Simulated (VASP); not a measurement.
Crystal: Al2O3.

```xyz
10
Lattice="2.3988 1.3849 4.4627 -2.3988 1.3849 4.4627 0.0000 -2.7699 4.4627" Properties=species:S:1:pos:R:3 pbc="T T T"
Al    0.0000    0.0000    9.2806
Al    0.0000    0.0000    4.1075
Al    0.0000    0.0000    6.6941
Al    0.0000    0.0000    0.0000
O    -0.6910   -1.2973    5.4640
O    -1.4690   -0.0502    7.9241
O     0.7780   -1.2471    7.9241
O    -0.7780    1.2471    5.4640
O     1.4690    0.0502    5.4640
O     0.6910    1.2973    7.9241
```

Measurements of this composition are mostly on another form, of space group No. 167.

```yaml
Program: VASP 6.6.1
Task: relaxation of cell and atoms
Functional: RPBE
Dispersion: D4
Potentials_or_basis: VASP PAW PBE potentials, release 64 (Al, O)
Cutoff: 600 eV
k_mesh: 7 × 7 × 7
Occupations: fermi-dirac, width 0.05 eV
Spin: no spin polarisation
```

At the start: pressure 1.7 GPa; volume 8.90 Å³/atom.

Question: How do energy, volume and symmetry change on relaxing?

Answer: Over 9 steps the energy falls by 2.1 meV/atom and the volume is 8.90 Å³/atom (+0.1 %); space group R-3 (No. 148, to 0.05 Å).

Step by step:
```csv
step,energy change (eV),largest force (eV/Å),pressure (GPa),volume (Å³)
1,0.0000,0.3327,1.72,88.96
2,-0.0095,0.1363,-2.56,90.19
3,-0.0147,0.1337,-0.97,89.73
4,-0.0197,0.0796,-0.24,89.27
5,-0.0202,0.0586,0.07,89.09
6,-0.0202,0.0564,0.10,89.07
7,-0.0210,0.0396,0.02,89.07
8,-0.0212,0.0280,-0.03,89.06
9,-0.0213,0.0097,0.10,89.03
```

Final structure:
```yaml
crystal:
  lattice:
    - [2.40391, 1.38790, 4.44761]
    - [-2.40391, 1.38790, 4.44761]
    - [0.00000, -2.77580, 4.44761]
  atoms:
    - { symbol: Al, position: [0.69496, 0.69496, 0.69496] }
    - { symbol: Al, position: [0.30504, 0.30504, 0.30504] }
    - { symbol: Al, position: [0.50000, 0.50000, 0.50000] }
    - { symbol: Al, position: [0.00000, 0.00000, 0.00000] }
    - { symbol: O, position: [0.10783, 0.39629, 0.72361] }
    - { symbol: O, position: [0.27639, 0.89217, 0.60371] }
    - { symbol: O, position: [0.60371, 0.27639, 0.89217] }
    - { symbol: O, position: [0.39629, 0.72361, 0.10783] }
    - { symbol: O, position: [0.72361, 0.10783, 0.39629] }
    - { symbol: O, position: [0.89217, 0.60371, 0.27639] }
```

Caveat: the PAW data sets were made with another functional, which shifts forces and pressure a little.

Run time: the RPBE+D4 cell relaxation behind this (10 atoms in its input) needed 12 min on one MPI rank of AMD EPYC 9R45 (Zen 5). Command: `mpirun -np 1 vasp_std > vasp.out`. The host was shared with other jobs.
